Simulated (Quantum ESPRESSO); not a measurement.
# NbTe2 under changes of volume

One of the cells (28.563 Å³/atom); the others are scaled copies at fixed shape and fractional positions:

```
Te Nb
1.0
     3.72046    0.00000    0.00000
    -1.86023    3.22202    0.00000
     0.00000    0.00000    7.14827
Te Nb
2 1
Direct
  0.33333 0.66667 0.25437
  0.66667 0.33333 0.74563
  0.00000 0.00000 0.00000
```

Measurements of this composition are mostly on another form, of space group No. 12.

* Program: Quantum ESPRESSO 7.5
* Functional: PBEsol
* Potentials or basis: GBRV 1.5 PBEsol
* Cutoff: 612 eV
* Density cutoff: 4898 eV
* k mesh: 8 × 8 × 4
* Occupations: fermi-dirac, width 0.05 eV
* Spin: no spin polarisation

```tsv
volume (Å³/atom)	energy over the lowest point (meV/atom)	pressure (GPa)	largest force (eV/Å)
26.849	2.81	1.7	0.671
27.421	0.00	-0.1	0.393
27.992	3.48	-1.8	0.135
28.563	12.58	-3.3	0.104
29.134	?	?	?
29.706	45.24	-5.8	0.532
30.277	67.78	-6.9	0.723
```

Task: What does the run at 29.134 Å³/atom give?

Result: Energy over the lowest point 26.67 meV/atom; pressure -4.6 GPa; largest force 0.326 eV/Å.

Worked out: A Birch-Murnaghan fit of order 3 (a polynomial in V^(-2/3)) to the other rows has its minimum at 27.38 Å³/atom with B0 = V·E''(V) = 85 GPa and B' = 4.5 at fixed shape and positions, which overstates the stiffness. It gives 26.66 meV/atom at 29.134 Å³/atom, against the run's 26.67, and -dE/dV = -4.6 GPa, against -4.6.

Energies are extrapolated to zero smearing.

Caveats: this functional lacks dispersion, which binds the layers, so the pressure and a relaxed spacing across them are unreliable.

Cost: 7 timed runs behind this (PBEsol single point; inputs of 3 atoms) took 21 to 23 s of wall time each (median 22 s), on 2 MPI ranks of Arm Neoverse V1. Launch command: `OMP_NUM_THREADS=1 mpirun -n 2 pw.x -nk 2 -in pw.in > pw.out`. The hosts were shared with other jobs, which can slow a run.
